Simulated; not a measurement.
**What strain does to InGaN₂ (P3m1)**

A 4-atom cell of InGaN₂ (P3m1) from a materials database, relaxed with r2SCAN in a PAW code. The symmetry is P3m1 (No. 156, trigonal); conventional cell a = 3.359 Å, c = 5.505 Å, 13.45 Å³ an atom. In has 4 N at 2.10–2.18 Å; Ga has 4 N at 1.92–2.03 Å; N has 1 Ga at 1.92 Å and 3 In at 2.10 Å; N has 3 Ga at 2.03 Å and 1 In at 2.18 Å.

The axes x, y and z are those of this cell:
```yaml
crystal:
  lattice:
    - [3.35939, 0.00000, 0.00000]
    - [-1.67969, 2.90931, 0.00000]
    - [0.00000, 0.00000, 5.50482]
  atoms:
    - { symbol: In, position: [0.00000, 0.00000, 0.99763] }
    - { symbol: Ga, position: [0.66667, 0.33333, 0.49548] }
    - { symbol: N, position: [0.66667, 0.33333, 0.14620] }
    - { symbol: N, position: [0.00000, 0.00000, 0.60229] }
```

Unstrained: The PBE gap is direct at Γ: 0.354 eV. The r2SCAN gap is direct at Γ: 0.669 eV. With HSE06 the gap is 1.411 eV and direct, at Γ. Meshes: PBE 12×12×6, r2SCAN 12×12×6, HSE06 6×6×4. Strains are changes of length per length. After each strain the atoms were relaxed again with r2SCAN within the symmetry that the strain leaves, so tilts or polar shifts that break it weren't tested; points keep the names that they have in the unstrained zone. The values are computed, spin-unpolarised, and not measurements.

Changes of the least gap in eV (an overlap counts as a negative gap):
```
                                                       strain  volume change (%)  space group     PBE  r2SCAN   HSE06  energy rise, r2SCAN (meV/atom)
                                     uniaxial +0.73 % along x               +0.7           Cm  -0.033  -0.034  -0.038                             0.6
epitaxial -3.98 % in the xy plane, free normal strain +2.34 %               -5.6         P3m1  -0.112  -0.115  -0.090                            45.1
                                     uniaxial -1.18 % along y               -1.2           Cm  -0.005  -0.004  +0.005                             1.5
                            isotropic +3.36 % on every length              +10.4         P3m1  -0.354  -0.403  -0.475                            61.1
```

Uniaxial +0.73 % along x, other directions held. HSE06: the gap goes from 1.411 to 1.373 eV (-0.038 eV); with r2SCAN the top three valence levels at Γ, grouped 2+1 from the top over 312 meV, become 1+1+1 over 307 meV. Stress change with r2SCAN, compression positive: xx -1.87, yy -0.79, zz -0.68 GPa.

Epitaxial -3.98 % in the xy plane, free normal strain +2.34 %. HSE06: the gap goes from 1.411 to 1.321 eV (-0.090 eV); with r2SCAN the top three valence levels at Γ, grouped 2+1 from the top over 312 meV, become 2+1 over 741 meV. Stress change with r2SCAN, compression positive: xx +14.32, yy +14.32, zz +0.01 GPa.

Uniaxial -1.18 % along y, other directions held. HSE06: the gap goes from 1.411 to 1.416 eV (+0.005 eV); with r2SCAN the top three valence levels at Γ, grouped 2+1 from the top over 312 meV, become 1+1+1 over 377 meV. Stress change with r2SCAN, compression positive: xx +1.34, yy +3.13, zz +1.18 GPa.

Isotropic +3.36 % on every length. PBE: gap 0.35 before, 0 after (eV); it has closed. HSE06: the gap goes from 1.411 to 0.936 eV (-0.475 eV); with r2SCAN the top three valence levels at Γ, grouped 2+1 from the top over 312 meV, become 2+1 over 245 meV. Stress change with r2SCAN, compression positive: xx -12.35, yy -12.35, zz -13.52 GPa. For HSE06, dE_g/d ln V = -4.8 eV over this step.

No spin-orbit coupling is included; it can move band edges with weight on the heavy atoms by tenths of an eV.

The meshes of the hybrids are coarse, so their gaps aren't converged to the digits shown.

The splittings at Γ are without spin-orbit coupling, which regroups them where it is of like size or larger.

Wall time of the runs with 4 atoms in the input: PBE single point (5 runs), 8.1 to 22 s each; r2SCAN single point (5 runs), 18 to 54 s each; HSE06 single point (5 runs), 1.8 to 7 min each. They ran on 4 threads of Intel Xeon at 2.5 GHz (Skylake/Cascade Lake). Launch command: `dft run input.yaml --threads 4 --pin off --max-ram 4608MiB --backend cpu --events-out ev --progress --plain --runs-dir out`. This isn't a like-for-like benchmark. The hosts were shared, and the program was a development build.
